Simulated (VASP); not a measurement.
CaF2, 3 atoms in the cell. Symmetry: P4/mmm, No. 123, tetragonal system. The conventional cell has a = 3.750 Å, b = 3.750 Å, c = 3.023 Å, α = 90.00°, β = 90.00°, γ = 90.00°. Around Ca (site symmetry 4/mmm) lie 8 F at 2.41 Å. F (site symmetry mmm) is surrounded by 4 Ca at 2.41 Å and 4 F at 2.65 Å. The cell comes from a database or a generator and needn't be the stable form of this composition.

* Program: VASP 6.6.1
* Task: atomic charges
* Functional: LDA
* Potentials or basis: VASP PAW LDA potentials, release 64 (Ca_sv, F)
* Cutoff: 520 eV
* k mesh: 7 × 7 × 9
* Occupations: gaussian, width 0.02 eV
* Spin: no spin polarisation
* Further INCAR settings: ALGO = Fast; EDIFF = 1e-06

Potentials or basis: VASP PAW LDA potentials, release 64 (Ca_sv, F).

Command:

```sh
$ cat potpaw_LDA.64/Ca_sv/POTCAR potpaw_LDA.64/F/POTCAR > POTCAR
$ mpirun -np 1 vasp_std > vasp.out
```

Hardware: 1 thread of Intel(R) Xeon(R) 6975P-C (Granite Rapids), on a shared host.

Task: Estimate the wall time of this run.

Result: It took 19 s on 1 thread of Intel(R) Xeon(R) 6975P-C (Granite Rapids), with other jobs on the host, peak memory 0.15 GiB. Counts: scf iterations 19, k points 50.
